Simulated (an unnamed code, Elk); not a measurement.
**Se at several volumes, all electrons**

```
Se
1.0
     4.36620    0.00000    0.00000
    -2.18310    3.78124    0.00000
     0.00000    0.00000    4.95360
Se
3
Direct
  0.22540 0.00000 0.33333
  0.00000 0.22540 0.66667
  0.77460 0.77460 0.00000
```

Atoms are numbered in the order listed.

The cell is COD entry 9012501, as deposited and not checked against the literature; nothing was relaxed.

These are results of DFT, PBE, all-electron APW+lo, Dirac cores, scalar-relativistic bands (Elk 11.2.3 with local patches), not measurements.

Sampling and basis: a Γ-centred 6×6×5 k mesh, Fermi–Dirac smearing of 0.0272 eV, R·Kmax = 8 on the mean sphere radius, lmax = 10, no spin polarisation; the unnamed code's LAPW agrees with Elk's plain run of this crystal within 0.15 eV in the gap (where the two part, Elk's levels and gaps are left out).

Sphere radii are held at Se 2.06 bohr in all runs.

```csv
run,gap on the k mesh (eV),sphere charge Se1 (e)
V/V(cell) = 0.94,1.27,31.408
V/V(cell) = 0.96,1.28,31.396
V/V(cell) = 0.98,1.30,31.384
V/V(cell) = 0.99,1.30,31.379
V/V(cell) = 1,1.31,31.373
V/V(cell) = 1.01,1.31,31.368
V/V(cell) = 1.02,1.32,31.363
V/V(cell) = 1.04,1.33,31.353
V/V(cell) = 1.06,1.33,31.344
```

Wall time of the runs with 3 atoms in the input: unnamed code, 44 s. They ran on one thread of Arm Neoverse N1 or Intel Xeon 6975P-C (Granite Rapids), where recorded. Each time covers all that its run computed. Some hosts were shared with other jobs. The unnamed code was a development build.
